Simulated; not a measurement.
## Frozen normal mode in AlGaN2

These are results of DFT LDA, scalar-relativistic, plane waves, PAW, not measurements. Settings: plane waves to 420 eV, k-mesh 12×12×4 (Γ-centred), Gaussian smearing 0.05 eV. No spin polarisation. Energies are free energies at this smearing, counted from the undisturbed cell; pressure is positive in compression.

Zero of the scan (relaxed at this level; it needn't be the usual structure):

```yaml
crystal:
  lattice:
    - [3.11940, 0.00000, 0.00000]
    - [-1.55970, 2.70148, 0.00000]
    - [0.00000, 0.00000, 10.10419]
  atoms:
    - { symbol: Al, position: [0.00000, 0.00000, 0.49976] }
    - { symbol: Al, position: [0.00000, 0.00000, 0.99976] }
    - { symbol: Ga, position: [0.66667, 0.33333, 0.24860] }
    - { symbol: Ga, position: [0.66667, 0.33333, 0.74860] }
    - { symbol: N, position: [0.66667, 0.33333, 0.05642] }
    - { symbol: N, position: [0.66667, 0.33333, 0.55642] }
    - { symbol: N, position: [0.00000, 0.00000, 0.31342] }
    - { symbol: N, position: [0.00000, 0.00000, 0.81342] }
```

A zone-centre mode of this cell is frozen in: each atom moves by x times its row below, so x is the largest displacement.
```
atom ux uy uz
 Al1  -0.089  -0.089  0.000
 Al2   0.089   0.089  0.000
 Ga3  -0.707  -0.707  0.000
 Ga4   0.707   0.707  0.000
  N5   0.029   0.029  0.000
  N6  -0.029  -0.029  0.000
  N7  -0.639  -0.639  0.000
  N8   0.639   0.639  0.000
```

```csv
x (Å),ΔE (meV/cell)
-0.2000,148.1
-0.1000,37.0
0.0000,0.0
0.0250,2.3
0.0500,9.3
0.0750,20.8
0.1250,57.8
0.1500,83.3
0.1750,113.4
```

Problem. Predict the pressure (GPa) at each point.

Solution.
```
  x (Å) pressure (GPa)
-0.2000            -0.3
-0.1000            -0.1
 0.0000             0.0
 0.0250             0.0
 0.0500             0.0
 0.0750             0.0
 0.1250            -0.1
 0.1500            -0.2
 0.1750            -0.2
```

Cost: 9 runs of about 18 core-minutes in all, on Intel Xeon Processor @ 2.50GHz (Skylake/Cascade Lake) (shared hosts).